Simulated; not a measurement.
# InSe: LAPW beside PAW

The same cell of InSe is computed with full-potential LAPW, frozen-core PAW and all-electron PAW on datasets made for the crystal, to set the results side by side.

A COD entry behind a cell of this session may itself be a prediction, so a difference from it is no test against experiment.

Method: DFT PBEsol, scalar-relativistic.

## 1. The starting structure

Symmetry: R3m, No. 160, trigonal system. The conventional cell has a = 4.000 Å, b = 4.000 Å, c = 24.950 Å, α = 90.00°, β = 90.00°, γ = 120.00°. In (site symmetry 3m) is surrounded by 3 Se at 2.64 Å and 1 In at 2.80 Å. Se (site symmetry 3m) is surrounded by 3 In at 2.64 Å.

Structure file:

```xyz
4
Lattice="2.0000 1.1547 8.3167 -2.0000 1.1547 8.3167 0.0000 -2.3094 8.3167" Properties=species:S:1:pos:R:3 pbc="T T T"
In    0.0000    0.0000    0.0000
In    0.0000    0.0000    2.7994
Se    0.0000    0.0000   15.3567
Se    0.0000    0.0000   20.7085
```

Structure: COD 1534648, as refined from experiment and not relaxed.

Atoms are numbered in the order of the input: In1, In2, Se3, Se4.

## 2. Full-potential LAPW

Contents of input.yaml:

```yaml
crystal:
  lattice:
    - [1.9999996503, 1.1547003365, 8.31667]
    - [-1.9999996503, 1.1547003365, 8.31667]
    - [0.0, -2.309400673, 8.31667]
  atoms:
    - { symbol: In, position: [0.0, 0.0, 0.0] }
    - { symbol: In, position: [0.1122, 0.1122, 0.1122] }
    - { symbol: Se, position: [0.6155, 0.6155, 0.6155] }
    - { symbol: Se, position: [0.83, 0.83, 0.83] }
kpoints:
  mp_grid: { grid: [7, 7, 7] }
  band_path:
    path:
      - [0.0, 0.0, 0.0]
      - [-0.5, -0.5, -0.5]
      - [-0.5, -0.1795180059, -0.8204819941]
      - [-0.1795180059, 0.1795180059, -0.5]
      - [0.0, 0.0, -0.5]
      - [0.0, 0.0, 0.0]
      - [0.0, 0.3397590029, -0.3397590029]
      - [-0.3397590029, 0.0, -0.6602409971]
      - [-0.5, 0.0, -0.5]
    npoints: 14
scf:
  occupations: { method: fermi_dirac, width: 0.01 }
hamiltonian:
  xc: pbesol
  pseudopotentials: { kind: all_electron, lapw: { basis_error: 0.001 } }
output:
  forces: true
  stress: true
  eigenvalues: true
  populations: true
  dos: { projected: true, de: 0.2, e_range: [-14, 8] }
```

Command:

```sh
$ dft run input.yaml --threads 1 --pin off --max-ram 6144MiB --backend cpu --events-out ev --progress --plain --runs-dir out
```

## 3. Frozen-core PAW

input.yaml, as its differences from that of step 2:

```diff
@@ -28,3 +28,3 @@
   xc: pbesol
-  pseudopotentials: { kind: all_electron, lapw: { basis_error: 0.001 } }
+  pseudopotentials: { kind: paw }
 output:
@@ -33,3 +33,9 @@
   eigenvalues: true
+  efg: { contact_densities: true }
   populations: true
+  bader: true
   dos: { projected: true, de: 0.2, e_range: [-14, 8] }
+  write_density: true
+  write_potential: true
+  elf: true
+  volumetric_format: npy
```

## 4. All-electron PAW on datasets made for the crystal

input.yaml, as its differences from that of step 3:

```diff
@@ -23,3 +23,3 @@
       - [-0.5, 0.0, -0.5]
-    npoints: 14
+    npoints: 8
 scf:
@@ -28,3 +28,3 @@
   xc: pbesol
-  pseudopotentials: { kind: paw }
+  pseudopotentials: { kind: all_electron, datasets: crystal }
 output:
@@ -34,8 +34 @@
   efg: { contact_densities: true }
-  populations: true
-  bader: true
-  dos: { projected: true, de: 0.2, e_range: [-14, 8] }
-  write_density: true
-  write_potential: true
-  elf: true
-  volumetric_format: npy
```

(Steps that only read results are left out.)

Q: Predict the outcome of this session. Wanted: pressure; gap; largest force; Bader charges; highest ELF.

The runs gave:

| quantity | value |
| --- | --- |
| pressure | LAPW 0.26, PAW 0.25, crystal datasets 0.26 GPa |
| gap (LAPW) | 0.30 eV, direct at T |
| largest force | LAPW 0.153, PAW 0.153, crystal datasets 0.153 eV/Å |
| Bader charges (PAW) | In1 +0.67, In2 +0.67, Se3 -0.67, Se4 -0.67 e |
| highest ELF (PAW) | 0.87, 0.90 Å from Se |

In words: The pressure is within half a GPa of zero, so the volume is close to equilibrium at this level. A gap opens: 0.30 eV, direct at T. It is the Kohn-Sham gap of a semilocal functional, which mostly lies below the gap found in experiment. Against the measured gap of InSe, 1.34 eV (an exciton energy, a little under the gap; 10 K; “The Interaction of Hydrogen with the van der Waals Crystal γ-InSe”, 2020, pmc:7321205), the calculated 0.30 eV is off by -77.6 %. So large a miss can be the level of theory's own, or it may mean another phase, state or a wrong row. 2 values of this kind are on record (1.25 to 1.34 eV); this one was drawn at random, those with a stated uncertainty first. Semilocal functionals fall short of gaps. The calculation has no temperature and no excitons, and leaves out spin-orbit coupling. Se 4p states make 67 % of the projected weight in the top eV of the valence band. The projection holds only the free atom's occupied shells (In 5s, In 5p, Se 4s, Se 4p in this range). The field gradient at In2, the largest by crystal datasets, is -10.48 by PAW and -10.50 by crystal datasets (10²¹ V/m²), within 5 %. Spin–orbit coupling is left out, which moves gradients at and beside heavy atoms by some per cent and at worst by a factor of two. In pressure, PAW differs from LAPW by -0.01 GPa and less than 0.01 eV in the gap. The forces differ by at most 1 meV/Å in a component, on a largest force of 0.153 eV/Å. LAPW took about 1.9 times as long as PAW (86 s against 45 s, on a shared host and with the outputs that each input asks for).

**Sources of the measured values.**

“The Interaction of Hydrogen with the van der Waals Crystal γ-InSe”, 2020, pmc:7321205 reports, for a bulk crystal of InSe: band gap 1.34 ± 0.002 eV (an exciton energy, a little under the gap) at 10 K; band gap 1.25 eV at 300 K.

Hardware for the timed runs behind this: one thread of Intel Xeon 6975P-C (Granite Rapids). The machines were shared with other jobs. The program was a development build.
